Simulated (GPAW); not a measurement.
# TiSe2 (P-3m1) in GPAW: single point with PBE

Aim: the single point of TiSe2 with PBE.

The COD entry that gives the cell may itself be a prediction, so a difference from it is no test against experiment.

Everything below comes from runs of GPAW 26.7.0. Logs are shortened: lines on timing, memory, paths and dates and some standing lists are left out, and cuts for length are marked. The log counts tension as positive stress, the text compression.

**1. The structure**

The structure is trigonal, space group P-3m1 (No. 164). The conventional cell has a = 3.536 Å, b = 3.536 Å, c = 6.004 Å, α = 90.00°, β = 90.00°, γ = 120.00°. Around Se (site symmetry 3m) lie 3 Ti at 2.55 Å. Around Ti (site symmetry -3m) lie 6 Se at 2.55 Å.

**2. Single point, PBE**

run.py

```python
from ase.dft.bandgap import bandgap
from ase.io import read, write
from ase.units import GPa
from gpaw import GPAW, PW

atoms = read('POSCAR')

calc = GPAW(mode=PW(600),
            xc='PBE',
            kpts={'size': (9, 9, 5), 'gamma': True},
            occupations={'name': 'methfessel-paxton', 'order': 0, 'width': 0.023},
            nbands=24,
            convergence={'density': 1e-05, 'energy': 1e-05},
            maxiter=150,
            txt='gpaw.txt')
atoms.calc = calc
energy = atoms.get_potential_energy()
forces = atoms.get_forces()
stress = atoms.get_stress()
calc.write('gs.gpw')
write('result.traj', atoms)
print(f'Energy: {energy:.6f} eV')
print('Forces (eV/A):')
print(forces.round(4))
print('Stress (GPa):', (stress / GPa).round(3))
print('Fermi level:', round(calc.get_fermi_level(), 4), 'eV')
print(f'Gap: {bandgap(calc)[0]:.4f} eV, direct: {bandgap(calc, direct=True)[0]:.4f} eV')
```

POSCAR

```
TiSe2
1.0
    3.5360000000      0.0000000000      0.0000000000
   -1.7680000000      3.0622658278      0.0000000000
    0.0000000000      0.0000000000      6.0040000000
Se Ti
2 1
Direct
    0.6666666667      0.3333333333      0.7448000000
    0.3333333333      0.6666666667      0.2552000000
    0.0000000000      0.0000000000      0.0000000000
```

Potentials or basis: GPAW PAW data sets (gpaw-data 1.2.1), pw.

Run with:

```console
$ OMP_NUM_THREADS=1 python run.py
```

gpaw.txt:

```text
__  _  _
 | _ |_)|_||  |
 |__||  | ||/\| - 26.7.0

Input parameters:
  mode=PW(ecut=600.0),
  convergence={'density': 1e-05, 'energy': 1e-05},
  kpts=MonkhorstPack(size=(9, 9, 5), gamma=True),
  maxiter=150,
  nbands=24,
  occupations=Occupations(name='methfessel-paxton', order=0, width=0.023),
  xc=XC(name='PBE')

Diagonalizing LCAO Hamiltonian
Converting LCAO to pw mode

            Se

         Se

       Ti

Atoms  # Å, Bohr magnetons
|   | symbol |         x |        y |        z |    initial magnetic moments |
|---|--------|-----------|----------|----------|-----------------------------|
| 0 |     Se |  1.768000 | 1.020755 | 4.471779 | ( 0.0000,  0.0000,  0.0000) |
| 1 |     Se | -0.000000 | 2.041511 | 1.532221 | ( 0.0000,  0.0000,  0.0000) |
| 2 |     Ti |  0.000000 | 0.000000 | 0.000000 | ( 0.0000,  0.0000,  0.0000) |

Unit cell  # Å
| periodic |         x |        y |        z |  lengths |     angles |
|----------|-----------|----------|----------|----------|------------|
|      yes |  3.536000 | 0.000000 | 0.000000 | 3.536000 |  90.000000 |
|      yes | -1.768000 | 3.062266 | 0.000000 | 3.536000 |  90.000000 |
|      yes |  0.000000 | 0.000000 | 6.004000 | 6.004000 | 120.000000 |

Number of symmetries: 12
Symmetry operations  # r_c * U_cc + t_c -> r_c
|    | kind |            matrix            |
|----|------|------------------------------|
|  0 |  σ   |  1, 1, 0,  0,-1, 0,  0, 0, 1 |
|  1 |  S6  |  1, 1, 0, -1, 0, 0,  0, 0,-1 |
|  2 |  E   |  1, 0, 0,  0, 1, 0,  0, 0, 1 |
|  3 |  C2  |  1, 0, 0, -1,-1, 0,  0, 0,-1 |
|  4 |  C2  |  0, 1, 0,  1, 0, 0,  0, 0,-1 |
|  5 |  C3  |  0, 1, 0, -1,-1, 0,  0, 0, 1 |
|  6 |  S6  |  0,-1, 0,  1, 1, 0,  0, 0,-1 |
|  7 |  σ   |  0,-1, 0, -1, 0, 0,  0, 0, 1 |
|  8 |  σ   | -1, 0, 0,  1, 1, 0,  0, 0, 1 |
|  9 |  i   | -1, 0, 0,  0,-1, 0,  0, 0,-1 |
| 10 |  C3  | -1,-1, 0,  1, 0, 0,  0, 0, 1 |
| 11 |  C2  | -1,-1, 0,  0, 1, 0,  0, 0,-1 |

BZ-sampling:
  Number of BZ points: 405
  Number of IBZ points: 50

  Monkhorst-Pack size: [9, 9, 5]
  Monkhorst-Pack shift: [0, 0, 0]

K-points  # in reciprocal-cell coordinates
|     |                                coordinates |     weight |
|-----|--------------------------------------------|------------|
|   0 | (  0.00000000,   0.00000000,   0.00000000) | 0.00246914 |
|   1 | (  0.00000000,   0.00000000,   0.20000000) | 0.00493827 |
|   2 | (  0.00000000,   0.00000000,   0.40000000) | 0.00493827 |
|   3 | (  0.11111111,   0.00000000,  -0.40000000) | 0.01481481 |
|   4 | (  0.11111111,   0.00000000,  -0.20000000) | 0.01481481 |
|   5 | (  0.11111111,   0.00000000,   0.00000000) | 0.01481481 |
|   6 | (  0.11111111,   0.00000000,   0.20000000) | 0.01481481 |
|   7 | (  0.11111111,   0.00000000,   0.40000000) | 0.01481481 |
|   8 | (  0.22222222,  -0.11111111,   0.00000000) | 0.01481481 |
|   9 | (  0.22222222,  -0.11111111,   0.20000000) | 0.02962963 |
| ... |                                            |            |
|  49 | (  0.44444444,   0.44444444,   0.40000000) | 0.02962963 |

Plane wave coefficients: 2193
Cutoff: 600.0 eV

Spin-components: 1 (collinear spins)
Bands:           24
Projectors:      16
Spin-degeneracy: 2
Datatype:        complex128

Parallelization:
  kpt:    1
  domain: 1
  band:   1

Density:
  Valence electrons: 24.0
  Components: 1
  Grid points: [20 20 35]
  Charge: 0.0  # |e|

Potential:
  Grid points: [20 20 35]

species:
  Se:
    name:    Selenium
    Z:       34.0
    valence: 6
    core:    28
    charge:  0.0  # [|e|]
    compensation charges:
      type: gauss
      rc: 0.27  # [Å]
      lmax: 2
    cutoffs:
      filter: 1.77  # [Å]
      core: 2.67  # [Å]
    projectors
    | kind |    occ | energy [eV] | rcut [Å] |
    |------|--------|-------------|----------|
    |   4s |  2.000 |     -17.277 |    0.847 |
    |   4p |  4.000 |      -6.512 |    1.005 |
    |    s |        |       9.935 |    0.847 |
    |    p |        |      20.699 |    1.005 |
    |    d |        |       0.000 |    0.847 |

    Using partial waves for Se as LCAO basis

  Ti:
    name:    Titanium
    Z:       22.0
    valence: 12
    core:    10
    charge:  0.0  # [|e|]
    compensation charges:
      type: gauss
      rc: 0.38  # [Å]
      lmax: 2
    cutoffs:
      filter: 2.23  # [Å]
      core: 1.02  # [Å]
    projectors
    | kind |    occ | energy [eV] | rcut [Å] |
    |------|--------|-------------|----------|
    |   3s |  2.000 |     -62.623 |    1.270 |
    |   4s |  2.000 |      -4.466 |    1.270 |
    |   3p |  6.000 |     -38.862 |    1.058 |
    |   4p |  0.000 |      -1.466 |    1.058 |
    |   3d |  2.000 |      -4.258 |    1.058 |
    |    d |        |      22.953 |    1.058 |

    Using partial waves for Ti as LCAO basis

Reference energy: -155431.078543  # eV

eigensolver:
  PPCG
  Converge bands: occupied
  niter=2

density mixing:
  MSR1-Mixer
  Pratt-step length: 0.05
  Maximum mixing coefficient: 0.75
  Old densities: 10
  SVD Regularization: 0.005
  Good broyden scale: 1.0
  Trust region scale: 1.0
  Backstep threshold: 4.0
  History deletion threshold: 6.0
  Fourier metric: weight=20.0, sigma=0.015

occupation numbers:
  Methfessel-Paxton:
    width: 0.0230  # eV
    order: 0

poisson solver:
  ecut: 4800.0  # eV

xc functional:
  name: PBE with 2 nearest neighbor stencil

convergence criteria:
- Maximum integral of absolute [dens]ity change: 1e-05 electrons / valence electron
- Maximum [total energy] change in last 3 cyles: 1e-05 eV / valence electron
- Maximum integral of absolute [eigenst]ate change: 4e-08 eV^2 / valence electron
maximum number of iterations: 150

SCF iterations
|iter     | |      energy | eigst |  dens |
|---------|-|-------------|-------|-------|
|iter:   1| |  -17.371972 | -0.10 |       |
|iter:   2| |  -17.241681 | -2.46 | -1.14 |
|iter:   3| |  -16.996506 | -2.03 | -1.20 |
|iter:   4| |  -16.989534 | -2.79 | -1.51 |
|iter:   5| |  -16.997383 | -3.33 | -1.85 |
|iter:   6| |  -16.993560 | -4.10 | -2.17 |
|iter:   7| |  -16.993573 | -5.74 | -3.07 |
|iter:   8| |  -16.993578c| -6.23 | -3.53 |
|iter:   9| |  -16.993578c| -7.75c| -4.28 |
|iter:  10| |  -16.993578c| -8.14c| -4.99 |
|iter:  11| |  -16.993578c| -8.74c| -5.67c|

Converged in 11 steps
Energy contributions relative to reference atoms: (reference = -155431.078543)

Energy contributions:
  Kinetic:          24.835953
  Coulomb:         -25.869817
  Zero:              0.014928
  External:          0.000000
  Xc:              -15.974478
  Entropy:          -0.000328
  Spinorbit:         0.000000
  ----------------------------
  Free energy:     -16.993742
  Extrapolated:    -16.993578

dipole moment: (-5.639299, -9.767553, -19.150652)  # |e|*Ang

Fermi level: 6.379
Eigenvalues  # (at kpt = [0.000, 0.000, 0.000])
| band index |      eig [eV] | occ [0-2] |
|------------|---------------|-----------|
|          0 |       -51.252 |     2.000 |
|          1 |       -27.487 |     2.000 |
|          2 |       -27.480 |     2.000 |
|          3 |       -27.480 |     2.000 |
|          4 |        -7.610 |     2.000 |
|          5 |        -6.180 |     2.000 |
[... 9 lines left out ...]
|         15 |         9.664 |     0.000 |
|         16 |         9.664 |     0.000 |
|        ... |               |           |
|         23 |        18.673 |     0.000 |

No gap
No difference between direct/indirect transitions

Forces  # eV/Ang
|        x |       y |        z |
|----------|---------|----------|
|  0.00000 | 0.00000 | -0.10133 |  # Se   0
| -0.00000 | 0.00000 |  0.10133 |  # Se   1
| -0.00000 | 0.00000 |  0.00000 |  # Ti   2

Stress tensor  # eV/Ang^3
|         x |         y |         z |
|-----------|-----------|-----------|
| -0.006290 | -0.000000 |  0.000000 |
|  0.000000 | -0.006290 | -0.000000 |
|  0.000000 | -0.000000 | -0.013423 |

# Writing to gs.gpw (mode='')
```

Wall time 39 s (1 thread of Arm Neoverse V2, shared host); peak memory 0.21 GiB.

Results:

```yaml
Free_energy: -16.9937 eV
Pressure: 1.4 GPa
Largest_force: 0.101 eV/Å
Band_gap_on_the_k_mesh: none (metal or under the smearing width)
```

Forces on the atoms (eV/Å):
```
Se   0.000  0.000 -0.101
Se   0.000  0.000  0.101
Ti   0.000  0.000  0.000
```

Caveat: this functional lacks dispersion, which binds the layers, so the pressure and a relaxed spacing across them are unreliable.
